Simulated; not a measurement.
Crystal: YbAl3.

```
Yb Al
1.0
     4.29210    0.00000    0.00000
     0.00000    4.29210    0.00000
     0.00000    0.00000    4.29210
Yb Al
1 3
Cartesian
  0.0000 0.0000 0.0000
  2.1460 0.0000 2.1460
  2.1460 2.1460 0.0000
  0.0000 2.1460 2.1460
```

The cell comes from a database or a generator and needn't be the stable form of this composition.

Base run:

- Program: an electronic-structure code
- Functional: LDA
- Potentials or basis: all-electron LAPW, scalar-relativistic
- Cutoff: 194 eV (chosen from the basis error)
- Basis error allowed: 0.002 eV/atom
- k mesh: 6 × 6 × 6
- Occupations: fermi-dirac, width 0.05 eV
- Spin: collinear spin, ferromagnetic start
- Starting moments: [1.0, 0.0, 0.0, 0.0] μB

Its results: pressure -7.0 GPa; net moment 0.00 μB per cell.

Problem. The run is repeated on the same cell with these changes: functional from LDA to PBEsol. What comes out?

Solution. Pressure -5.0 GPa; net moment 0.00 μB per cell.

PBEsol binds less tightly than LDA, so the same cell stands under more pressure.

Caveats: an open f shell can end in a state above the lowest; the starting moments weren't kept.

Wall times with 4 atoms in the input: LDA band structure, 12 s; PBEsol band structure, 19 s. They ran on 4 threads of Intel Xeon 6975P-C (Granite Rapids). The times give a sense of scale, and aren't a controlled comparison. The hosts were shared, and the program was a development build.
